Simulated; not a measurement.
A surface is cut from this relaxed crystal of Ti2O:

```cif
data_structure
_symmetry_space_group_name_H-M 'P 1'
_symmetry_Int_Tables_number 1
_cell_length_a 2.9790
_cell_length_b 2.9790
_cell_length_c 4.8050
_cell_angle_alpha 90.000
_cell_angle_beta 90.000
_cell_angle_gamma 120.000
_cell_volume 36.93
loop_
_atom_site_label
_atom_site_type_symbol
_atom_site_fract_x
_atom_site_fract_y
_atom_site_fract_z
_atom_site_occupancy
Ti1 Ti 0.66667 0.33333 0.26616 1
Ti2 Ti 0.33333 0.66667 0.73384 1
O1 O 0.00000 0.00000 0.00000 1
```

Miller indices refer to the conventional cell of P-3m1 (No. 164), a = 2.979 Å, b = 2.979 Å, c = 4.805 Å, α = 90.00°, β = 90.00°, γ = 120.00°.

The (001) slab of 9 planes, 12.2 Å thick with 15 Å of vacuum as cut; outer planes Ti (top) and Ti (bottom).

These are results of DFT PBE, scalar-relativistic, plane waves, PAW, not measurements. Settings: cutoff 420 eV, Γ-centred mesh 12×12×1 on the computed 9-atom cell, Gaussian smearing of 0.10 eV; no spin polarisation. A dipole correction removes the field between periodic images along c.

Results for the relaxed slab:

```
Surface energy (mean of both faces) : 2.95 J/m²
Work function                       : 4.70 eV
```

Relaxation lowers the energy by 0.019 J/m² a face; the largest move is 0.044 Å.

```csv
plane (bottom to top),atoms,"spacing to next, bulk (Å)",relaxed (Å),change (%)
1,Ti,1.279,1.266,-1.0
2,O,1.279,1.232,-3.7
3,Ti,2.247,2.264,+0.8
4,Ti,1.279,1.278,-0.1
5,O,1.279,1.278,-0.1
6,Ti,2.247,2.264,+0.8
7,Ti,1.279,1.232,-3.7
8,O,1.279,1.266,-1.0
9,Ti,,,
```

Spin polarisation was left out, and a magnetic state may lie lower.

Wall time of the runs, where recorded: PBE single point (2 runs, 3 to 9 atoms), 4.6 to 27 s each; PBE cell relaxation (3 atoms), 66 s; PBE relaxation (9 atoms), 2.2 min. They ran on one thread of Arm Neoverse V1 or Intel Xeon Platinum 8259CL (Skylake/Cascade Lake), where recorded. This isn't a like-for-like benchmark. Some hosts were shared, and the program was a development build.
